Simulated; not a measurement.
Input and command of a plane-wave DFT calculation:

```yaml
crystal:
  lattice:
    - [-1.6773607215, -2.9052739923, 0.0]
    - [1.6773607215, -2.9052739923, 0.0]
    - [0.0, 1.9368493282, 22.7486471386]
  atoms:
    - { symbol: Al, position: [0.2701856721, 0.2701856721, 0.6939070163] }
    - { symbol: Al, position: [0.8141443301, 0.8141443301, 0.3257829904] }
    - { symbol: Al, position: [0.0579127541, 0.0579127541, 0.0570882625] }
    - { symbol: Al, position: [0.5139540961, 0.5139540961, 0.4252122884] }
    - { symbol: Al, position: [0.1181339288, 0.1181339288, 0.2377517864] }
    - { symbol: Al, position: [0.5741752708, 0.5741752708, 0.6058758123] }
    - { symbol: Al, position: [0.4183241628, 0.4183241628, 0.1383224883] }
    - { symbol: Al, position: [0.8743655047, 0.8743655047, 0.5064465143] }
    - { symbol: C, position: [0.3863462875, 0.3863462875, 0.0423888625] }
    - { symbol: C, position: [0.8423876295, 0.8423876295, 0.4105128884] }
    - { symbol: C, position: [0.0898906294, 0.0898906294, 0.1530218883] }
    - { symbol: C, position: [0.5459319714, 0.5459319714, 0.5211459143] }
    - { symbol: C, position: [0.4661391294, 0.4661391294, 0.2817673884] }
    - { symbol: C, position: [0.9221804714, 0.9221804714, 0.6498914143] }
basis:
  ecutwfc: 420
kpoints:
  mp_grid: { grid: [9, 9, 2] }
hamiltonian:
  xc: pbe
scf:
  occupations: { method: gaussian, width: 0.05 }
output:
  forces: true
  stress: true
  eigenvalues: true
```

```bash
dft run input.yaml --threads 2 --pin off --max-ram 5120MiB --backend cpu --events-out ev --progress --plain --runs-dir out
```

Processor: INTEL(R) XEON(R) PLATINUM 8581C CPU @ 2.30GHz (Emerald Rapids), 2 threads, on a host shared with other jobs.

Q: How long does it run, and how much memory does it take?

A: About 23 s on 2 threads of INTEL(R) XEON(R) PLATINUM 8581C CPU @ 2.30GHz (Emerald Rapids), with other jobs on the host, peak memory 0.65 GiB. It solves 38 bands at 50 k points (the mesh reduced by symmetry) with about 4379 plane waves, in 20 SCF iterations.
